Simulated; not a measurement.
How fast does Sn move in Ti?

Computed with an electronic-structure code, DFT PBE, scalar-relativistic, plane waves, PAW. (420 eV cutoff, 4×4×4 k-mesh, shifted by half a step, Gaussian smearing of 0.10 eV, no spin polarisation)

Host crystal, relaxed:

```
Ti
1.0
     0.00000    2.05602    2.05602
     2.05602    0.00000    2.05602
     2.05602    2.05602    0.00000
Ti
1
Direct
  0.00000 0.00000 0.00000
```

In a supercell of 16 host sites, Sn trades places with a neighbouring Ti vacancy, moving 2.47 Å. Climbing-image nudged elastic band at fixed cell; the order of the saddle wasn't checked, and the small cell leaves errors of about a tenth of an eV.

```csv
image,path (Å),E − E(0) (eV)
0,0.00,0.000
1,0.48,0.105
2,0.95,0.558
3,1.43,0.783
4,1.90,0.558
5,2.38,0.105
6,2.85,0.000
```

Question: What are the barriers forward and back, and what attempt frequency does the shape suggest?

Answer: Forward 0.78 eV, back 0.78 eV, the ends being level. For a sinusoidal profile E_b sin²(πx/l), with the Sn atom alone moving, ν = (1/l)√(E_b/2m) = 2.3×10¹² s⁻¹, within an order of magnitude of the customary 10¹³ s⁻¹; a true prefactor needs the vibrations at the minimum and at the saddle.

Question: With ν = 10¹³ s⁻¹, how often does the exchange happen at 300, 600 and 1000 K once atom and vacancy are neighbours, taking the host as solid throughout? Does that give the diffusivity?

Answer: k = ν exp(−E_b/k_BT):
```csv
T (K),k (1/s),wait (s)
300,0.71,1.4
600,2.7×10⁶,3.8×10⁻⁷
1000,1.1×10⁹,8.8×10⁻¹⁰
```

No. The atom can jump only when a vacancy is beside it, so where vacancies are thermal the activation energy of diffusion adds the vacancy's formation energy less any binding to Sn; where doping, quenching or off-stoichiometry fixes their number, it doesn't. And repeated exchanges only swap the two back and forth: Sn gets on when the vacancy moves round it by other jumps, which the correlation factor counts. An error of 0.1 eV in the barrier changes k by a factor of 48 at 300 K and 3.2 at 1000 K.

Cost: 1 run of about 55 core-minutes, on Arm Neoverse V2 (shared hosts).